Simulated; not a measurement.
# Compressing HfW2

The calculation used DFT r2SCAN, scalar-relativistic, plane waves, PAW. (500 eV cutoff, 8×8×8 k-mesh, Gaussian smearing of 0.10 eV, no spin polarisation)

The relaxed crystal:

```
CELL_PARAMETERS angstrom
0.00000 3.79298 3.79298
3.79298 0.00000 3.79298
3.79298 3.79298 0.00000
ATOMIC_POSITIONS crystal
Hf 0.50000 0.50000 0.50000
Hf 0.75000 0.75000 0.75000
W 0.12500 0.12500 0.12500
W 0.62500 0.12500 0.12500
W 0.12500 0.12500 0.62500
W 0.12500 0.62500 0.12500
```

Cell and atoms are relaxed at each pressure within the symmetry of the start, at zero temperature, so transitions that lower the symmetry aren't seen. The k-mesh given is that at zero pressure and may differ at others.

Spin–orbit coupling is left out, which can shift energies with elements as heavy as these.

Task: Give the structure at 3 GPa.

Result:
```
CELL_PARAMETERS angstrom
0.00000 3.77691 3.77691
3.77691 0.00000 3.77691
3.77691 3.77691 0.00000
ATOMIC_POSITIONS crystal
Hf 0.50000 0.50000 0.50000
Hf 0.75000 0.75000 0.75000
W 0.12500 0.12500 0.12500
W 0.62500 0.12500 0.12500
W 0.12500 0.12500 0.62500
W 0.12500 0.62500 0.12500
```
Symmetry: Fd-3m, No. 227, cubic system. The conventional cell has a = 7.554 Å, b = 7.554 Å, c = 7.554 Å, α = 90.00°, β = 90.00°, γ = 90.00°. Hf (site symmetry -43m) is surrounded by 12 W at 3.13 Å and 4 Hf at 3.27 Å. W (site symmetry -3m) has 6 W at 2.67 Å as nearest neighbours.

Time and hardware: 7 of the runs behind this (inputs of 6 atoms) took 25 s to 2.3 min of wall time each (median 39 s), on one thread of AMD EPYC 9R45 (Zen 5) or Arm Neoverse V1. Of these: r2SCAN cell relaxation, 2.3 min. Launch command: `dft run input.yaml --threads 1 --pin off --max-ram 2560MiB --backend cpu --events-out ev --progress --plain --runs-dir out`. The hosts were shared, so the times are rough. The program was a development build.
